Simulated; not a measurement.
# ZrO2: response to strain, part 2 of 2

ZrO2 is deformed so: zz strain of +2 %. What stress and forces result, by LAPW, PAW and all-electron datasets made for the crystal?

DFT PBEsol; a database cell (COD). «Crystal datasets» are all-electron PAW datasets made for this crystal. Earlier steps stand in the parts before.

## 5. All-electron PAW on datasets made for the crystal

input.yaml reads:

```yaml
crystal:
  lattice:
    - [3.5961, 0.0, 0.0]
    - [0.0, 3.5961, 0.0]
    - [0.0, 0.0, 5.28054]
  atoms:
    - { symbol: Zr, position: [0.0, 0.0, 0.0] }
    - { symbol: Zr, position: [0.5, 0.5, 0.5] }
    - { symbol: O, position: [0.0, 0.5, 0.203] }
    - { symbol: O, position: [0.0, 0.5, 0.703] }
    - { symbol: O, position: [0.5, 0.0, 0.297] }
    - { symbol: O, position: [0.5, 0.0, 0.797] }
kpoints:
  mp_grid: { grid: [6, 6, 4] }
scf:
  occupations: { method: fermi_dirac, width: 0.01 }
hamiltonian:
  xc: pbesol
  pseudopotentials: { kind: all_electron, datasets: crystal }
output:
  forces: true
  stress: true
  eigenvalues: true
  efg: { contact_densities: true }
```

Launch:

```
> dft run input.yaml --threads 2 --pin off --max-ram 8192MiB --backend cpu --events-out ev --progress --plain --runs-dir out
```

Standard output:

```text
hamiltonian.pseudopotentials.datasets: crystal makes datasets for this crystal and solves the spheres of its atoms anew in each pass: cutoff 400.0 eV, the density's 1600.0 eV; for an error of 0.50 meV an atom under PBE, 3.0 meV for the cell; an energy difference from a run of another recipe may be off by several times the error for the cell, under r2SCAN by more, where some 0.1 meV an atom stays at smaller errors; O in spheres of 0.990 Å, 6 of its electrons in bands; Zr in spheres of 1.101 Å, 12 of its electrons in bands
Zr: output.efg is read without spin–orbit coupling, which moves field gradients at and beside such atoms by some per cent and up to a factor of two; PAW files take it under magnetization.noncollinear and magnetization.spin_orbit
Engine: dft
Pseudopotentials: kind: all_electron
Pseudopotential: Zr, paw, valence charge 12, recommended cutoff 400 eV (normal), Koelling and Harmon's equation, gaussian nucleus
Pseudopotential: O, paw, valence charge 6, recommended cutoff 400 eV (normal), Koelling and Harmon's equation, gaussian nucleus
Functional definition: PBEsol
  exchange = pbesol_x
  correlation = pbesol_c
Crystal: 6 atoms, lattice volume = 68.288 Å³
Basis set: ecut = 400 eV, 1237 PW (Γ), exchange–correlation on 48×48×72 points (8 copies of the dense FFT grid, shifted against one another)
Bands: 30, of which v1, the nominal top of the filled ones, is band 24 counted from 1 (23 counted from 0)
Symmetry: 16 space group operations
Space group: P42/nmc (ITA 137), of the structure as read, at distance tolerance 4.1e-5 Å
k-points: 30 of 144
Non-local potential: Zr, projectors of the file, l = 0: 2, l = 1: 2, l = 2: 1
Non-local potential: O, projectors of the file, l = 0: 1, l = 1: 2
PAW form: soft (Blöchl's): semilocal exchange-correlation on the pseudo side does not see the compensation charge
PAW one-centre angular grid: Zr, 590 points (default); XC on its mesh's 1817 points in the sphere
PAW one-centre angular grid: O, 110 points (default); XC on its mesh's 1941 points in the sphere
Initial density: superposition of atomic densities (neutral atoms: chi_scale 0, normalization atom)
Initial wavefunctions: pseudopotential atomic-orbital guess
Functional: x = pbesol(κ = 0.804, μ = 0.12345679012345678), c = pbesol(β = 0.046)
iter 1 solved again at ethr=5.82e-2 eV; its pass at ethr=1.00e-1 eV (dr2=2.79e1 eV) is discarded
SCF iter   1: F=—  HF=-203929.022401 eV  |F-HF|=—  |Δ(HF+E_count)|=         —  Δρ=1.95e-1  dr2=2.76e1  ethr=5.82e-2  ⟨swp⟩=2.0  Hψ=4371  notcnv=0
preconditioner: auto → Resta (q_TF=auto, 2.573 Å⁻¹)  ε∞=3.7  [insulator: Δε(μ)=7.115 eV  Ē_g=18.265 eV  σ=0.010 eV  W_gap=1.00  n_scr=20 (ndim 8)  ℏωp=29.8 eV  f_vac=0.000  D(μ)=0.00/eV (n_scr^D=0)  ε∞_Penn≈3.7]
iter 2 solved again at ethr=1.99e-3 eV; its pass at ethr=5.76e-2 eV (dr2=9.57e-1 eV) is discarded
SCF iter   2: F=—  HF=-203922.077715 eV  |F-HF|=—  |Δ(HF+E_count)|=    6.94e0  Δρ=6.01e-2  dr2=9.56e-1  ethr=1.99e-3  ⟨swp⟩=3.1  Hψ=4396  notcnv=0  defer=5
SCF iter   3: F=—  HF=-203921.787891 eV  |F-HF|=—  |Δ(HF+E_count)|=   2.90e-1  Δρ=2.82e-2  dr2=3.31e-1  ethr=1.99e-3  ⟨swp⟩=3.0  Hψ=1887  notcnv=0  defer=4
SCF iter   4: F=—  HF=-203921.729316 eV  |F-HF|=—  |Δ(HF+E_count)|=   5.86e-2  Δρ=4.61e-3  dr2=1.21e-2  ethr=6.90e-4  ⟨swp⟩=3.6  Hψ=2007  notcnv=0  defer=20
SCF iter   5: F=—  HF=-203921.735018 eV  |F-HF|=—  |Δ(HF+E_count)|=   5.70e-3  Δρ=1.59e-3  dr2=1.67e-3  ethr=2.52e-5  ⟨swp⟩=4.5  Hψ=2556  notcnv=0  defer=28
SCF iter   6: F=—  HF=-203921.735112 eV  |F-HF|=—  |Δ(HF+E_count)|=   9.36e-5  Δρ=3.92e-4  dr2=1.33e-4  ethr=3.48e-6  ⟨swp⟩=3.8  Hψ=2477  notcnv=0  defer=16
SCF iter   7: F=—  HF=-203921.735184 eV  |F-HF|=—  |Δ(HF+E_count)|=   7.19e-5  Δρ=7.23e-5  dr2=4.73e-6  ethr=2.77e-7  ⟨swp⟩=3.2  Hψ=1959  notcnv=0  defer=7
SCF iter   8: F=—  HF=-203921.735182 eV  |F-HF|=—  |Δ(HF+E_count)|=   1.30e-6  Δρ=3.58e-5  dr2=9.19e-7  ethr=9.85e-9  ⟨swp⟩=3.4  Hψ=2021  notcnv=0  defer=2
SCF iter   9: F=-203921.735182 eV  HF=-203921.735182 eV  |F-HF|=1.85e-8  |Δ(HF+E_count)|=   6.38e-8  Δρ=6.52e-6  dr2=2.90e-8  ethr=1.92e-9  ⟨swp⟩=4.0  Hψ=2056  notcnv=0  defer=3
SCF 1 converged in 9 iterations: F = -203921.735180 eV  dr2 = 2.90e-8
  Residual-converged pass: ⟨swp⟩=4.8  Hψ=2711  notcnv=0  max |occ|·‖R‖ = 6.5e-6 eV (tolerance 6.7e-6 eV)  dr2=3.30e-8  dr2_onsite=1.15e-8  max |Δocc| = 0.0e0
SCF converged after 9 iterations
Free energy (F): -203921.735180 eV
Harris-Foulkes:  -203921.735180 eV  (|F-HF|=1.85e-8)
Internal energy: -203921.735180 eV  (E = F + TS)
E sigma→0 (E₀):  -203921.735180 eV
Past the cutoff: the bands carry plane waves up to 1.75 times it, of which those up to 1.5 times it add -0.000112 eV an atom, each by itself; the spheres take 0.000095 eV an atom off the energy for waves past 1.75 times it
By the cutoff:   a pressure is off by up to 0.006 GPa (1.2 times the spheres' own share and the shells' term, over an atom's volume, and 0.004 GPa: a bound that held against runs at twice the plane waves)
Past the cutoffs: a stress includes 0.0014 GPa for waves and charges beyond them, in addition to the slope of what the spheres take
In the spheres:  the bands' charges fall short by 1.5e-6 e at most (sound up to 1e-3)
Fermi energy:    14.124995 eV
--- Per-component energies (eV) ---
  The terms above E_closure are by the made datasets' own strengths, without shells solved beside the bands.
--- Forces (eV/Å), atoms counted from 1 ---
  atom   1  Zr    -0.00000000     0.00000000     0.00000000
  atom   2  Zr     0.00000000     0.00000000     0.00000000
  atom   3  O      0.00000000     0.00000000    -0.21936284
  atom   4  O      0.00000000     0.00000000    -0.21936284
  atom   5  O      0.00000000     0.00000000     0.21936284
  atom   6  O      0.00000000     0.00000000     0.21936284
  max |Σ_I F_I| component: 0.00e0 eV/Å
--- Stress (GPa, compression-positive) ---
       -4.488274       0.000000       0.000000
        0.000000      -4.488274       0.000000
        0.000000       0.000000      -9.689350
  P = ⅓ Tr σ = -6.2220 GPa (-62.220 kbar)
--- PAW observables at the nuclei: V_zz in 10²¹ V/m², potentials from the cell's mean, atoms counted from 1 ---
  atom   1  Zr V_zz =    +3.970039   η = 0.0000   by run symmetry: allowed
            electrostatic potential = -5924.048540 V   contact ρ = 489782.042672 e/Å³
  atom   2  Zr V_zz =    +3.970039   η = 0.0000   by run symmetry: allowed
            electrostatic potential = -5924.048540 V   contact ρ = 489782.042672 e/Å³
  atom   3  O  V_zz =    -0.761725   η = 0.7032   by run symmetry: allowed
            electrostatic potential = -626.994069 V   contact ρ = 2143.810622 e/Å³
  atom   4  O  V_zz =    -0.761725   η = 0.7032   by run symmetry: allowed
            electrostatic potential = -626.994069 V   contact ρ = 2143.810621 e/Å³
  atom   5  O  V_zz =    -0.761725   η = 0.7032   by run symmetry: allowed
            electrostatic potential = -626.994069 V   contact ρ = 2143.810622 e/Å³
  atom   6  O  V_zz =    -0.761725   η = 0.7032   by run symmetry: allowed
            electrostatic potential = -626.994069 V   contact ρ = 2143.810621 e/Å³
--- Band table (eV; the first three rows and the last of 30) ---
  k-point 0: bands = ["-35.2636", "-35.2143", "-13.8309", "-13.3059", "-13.3059", "-13.1958", "-13.1661", "-13.1661", "-5.3404", "-4.0338", "-3.5116", "-3.1356", "7.1487", "7.4940", "7.6216", "7.6216", "9.6549", "9.6549", "10.8649", "10.8649", "11.4148", "11.8471", "12.0689", "12.0689", "16.0907", "16.4752", "17.0641"]
  k-point 1: bands = ["-35.2564", "-35.2216", "-13.7478", "-13.3003", "-13.2858", "-13.2858", "-13.1868", "-13.1868", "-5.0882", "-3.9143", "-3.8091", "-3.2754", "7.6341", "7.7973", "7.7973", "8.0262", "9.0971", "9.0971", "10.5339", "11.0175", "11.3042", "11.3042", "12.1062", "12.1062", "16.2374", "16.6904", "17.0531"]
  k-point 2: bands = ["-35.2390", "-35.2390", "-13.5346", "-13.5346", "-13.2402", "-13.2402", "-13.2328", "-13.2328", "-4.4679", "-4.4679", "-3.6075", "-3.6075", "8.2147", "8.2147", "8.4332", "8.4332", "8.9228", "8.9228", "9.3947", "9.3947", "11.6098", "11.6098", "12.1431", "12.1431", "16.6200", "16.6200", "17.0661"]
  k-point 29: bands = ["-35.2057", "-35.2057", "-13.6525", "-13.6525", "-13.6525", "-13.6525", "-13.3235", "-13.3235", "-3.6072", "-3.6072", "-3.6072", "-3.6072", "7.8601", "7.8601", "8.1345", "8.1345", "10.2508", "10.2508", "10.2508", "10.2508", "10.8359", "10.8359", "12.1469", "12.1469", "17.2375", "17.2375", "17.4669"]
```

Wall time 8.8 s (2 threads of Arm Neoverse V1, shared host); peak memory 0.6 GiB.

In short: pressure -6.22 GPa; gap on the k mesh 3.94 eV; largest force 0.219 eV/Å; Vzz Zr1 3.97 (η = 0.00), O3 -0.76 (η = 0.70) (10²¹ V/m²).

## 6. Side by side

Stress (GPa, compression positive):

| method | xx | yy | zz | yz | xz | xy |
| --- | --- | --- | --- | --- | --- | --- |
| LAPW | -4.49 | -4.49 | -9.69 | 0.00 | 0.00 | 0.00 |
| PAW | -4.46 | -4.46 | -9.68 | 0.00 | 0.00 | 0.00 |
| crystal datasets | -4.49 | -4.49 | -9.69 | 0.00 | 0.00 | 0.00 |

Forces (eV/Å):

| atom | LAPW x | LAPW y | LAPW z | PAW x | PAW y | PAW z | crystal datasets x | crystal datasets y | crystal datasets z |
| --- | --- | --- | --- | --- | --- | --- | --- | --- | --- |
| Zr1 | 0.000 | 0.000 | 0.000 | 0.000 | 0.000 | 0.000 | 0.000 | 0.000 | 0.000 |
| Zr2 | 0.000 | 0.000 | 0.000 | 0.000 | 0.000 | 0.000 | 0.000 | 0.000 | 0.000 |
| O3 | 0.000 | 0.000 | -0.220 | 0.000 | 0.000 | -0.216 | 0.000 | 0.000 | -0.219 |
| O4 | 0.000 | 0.000 | -0.220 | 0.000 | 0.000 | -0.216 | 0.000 | 0.000 | -0.219 |
| O5 | 0.000 | 0.000 | 0.220 | 0.000 | 0.000 | 0.216 | 0.000 | 0.000 | 0.219 |
| O6 | 0.000 | 0.000 | 0.220 | 0.000 | 0.000 | 0.216 | 0.000 | 0.000 | 0.219 |

| method | pressure (GPa) | gap on the k mesh (eV) | largest force (eV/Å) | Vzz Zr1 (10²¹ V/m²) | Vzz O3 (10²¹ V/m²) | SCF cycles, all passes |
| --- | --- | --- | --- | --- | --- | --- |
| LAPW | -6.22 | 3.94 | 0.220 | – | – | 10 |
| PAW | -6.20 | 3.94 | 0.216 | 3.93 | -0.75 | 7 |
| crystal datasets | -6.22 | 3.94 | 0.219 | 3.97 | -0.76 | 9 |

## 7. Results

This closing draws on all 2 parts.

```
                                 quantity                                              value
                                 pressure  LAPW -6.22, PAW -6.20, crystal datasets -6.22 GPa
largest shear or deviatoric stress (LAPW)                                           3.47 GPa
```

What this shows: The largest part of the stress beyond the pressure is 3.47 GPa in size, in the zz component; the atoms are carried along and not relaxed. No run of the undeformed cell stands beside it, so the pressure holds what the given cell had before the change. PAW: stress within 0.03 GPa of LAPW, forces within 3 meV/Å. Crystal datasets: stress within 0.01 GPa of LAPW, forces within 1 meV/Å.
